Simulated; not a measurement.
ZrCl, DFT, LDA, all-electron LAPW, scalar-relativistic, run on 1 thread of Intel(R) Xeon(R) 6975P-C (Granite Rapids) on a shared host.

The cell comes from COD entry 1530903, which wasn't checked; take it as a given geometry. The listed cell was then made from it by scaling, straining or moving an atom.

Command: `dft run input.yaml --threads 1 --pin off --max-ram 4096MiB --backend cpu --events-out ev --progress --plain --runs-dir out`

```yaml
crystal:
  lattice:
    - [1.6062880514, 0.878464695, 8.8597762005]
    - [-1.803709079, 0.9125646662, 8.8938761718]
    - [-0.0691790724, -2.0576294612, 8.9063576276]
  atoms:
    - { symbol: Zr, position: [0.1276, 0.1276, 0.1276] }
    - { symbol: Zr, position: [0.8724, 0.8724, 0.8724] }
    - { symbol: Cl, position: [0.3708, 0.3708, 0.3708] }
    - { symbol: Cl, position: [0.6292, 0.6292, 0.6292] }
kpoints:
  mp_grid: { grid: [9, 9, 9] }
  band_path:
    path:
      - [0.0, 0.0, 0.0]
      - [0.0, 0.0, -0.5]
      - [0.5, 0.5, 0.5]
      - [0.0, 0.0, 0.0]
      - [0.0, -0.5, 0.0]
      - [0.5, 0.0, 0.0]
      - [0.0, 0.0, 0.0]
      - [0.5, 0.0, 0.5]
      - [0.0, -0.5, -0.5]
    npoints: 5
scf:
  occupations: { method: fermi_dirac, width: 0.02 }
hamiltonian:
  xc: lda
  pseudopotentials: { kind: all_electron, lapw: { basis_error: 0.0005 } }
output:
  forces: true
  stress: true
  eigenvalues: true
```

(1) How large is the problem that the program sets up?

(2) Estimate the wall time and the peak memory.

## Answers

(1) 365 irreducible k-points, 725 plane waves at Γ, 52 bands.

(2) 3.2 min of wall time for 9 SCF iterations, with a peak of 2.3 GiB. Times on shared machines scatter by tens of per cent.
